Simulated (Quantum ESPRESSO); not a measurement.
The system is AgAu.

```
CELL_PARAMETERS angstrom
2.93517 0.00000 0.00000
-1.46758 2.54193 0.00000
0.00000 0.00000 4.69691
ATOMIC_POSITIONS crystal
Au 0.66667 0.33333 0.00000
Ag 0.00000 0.00000 0.50000
```

The cell comes from a database or a generator and needn't be the stable form of this composition.

```yaml
Program: Quantum ESPRESSO 7.5
Task: phonons
Functional: LDA
Potentials_or_basis: JTH 2.0 LDA
Cutoff: 707 eV
Density_cutoff: 4245 eV
k_mesh: 10 × 10 × 6
Occupations: cold, width 0.272 eV
Spin: no spin polarisation
Form_of_the_LDA_correlation: PW92
Mixing_beta: 0.5
Most_SCF_iterations: 120
SCF_threshold: 4e-10 Ry
```

The cell and the atoms were relaxed first, to 16.33 Å³/atom (a = 2.845 Å, b = 2.845 Å, c = 4.660 Å, α = 90.00°, β = 90.00°, γ = 120.00°), and the response was taken there.

Problem. Where do the zone-centre optical modes lie?

Solution. E' at 64 cm⁻¹ (IR and Raman); A''2 at 178 cm⁻¹ (IR).

Optical modes at Γ, degenerate ones joined:
```
cm⁻¹  components  symmetry     active in
  64           2        E'  IR and Raman
 178           1      A''2            IR
```

Caveat: the mesh is thin for the phonons of a metal.

Time and hardware: a run of the LDA phonon calculation behind this took 12 min of wall time on one thread of Arm Neoverse V1. The host was shared, so the time is rough.
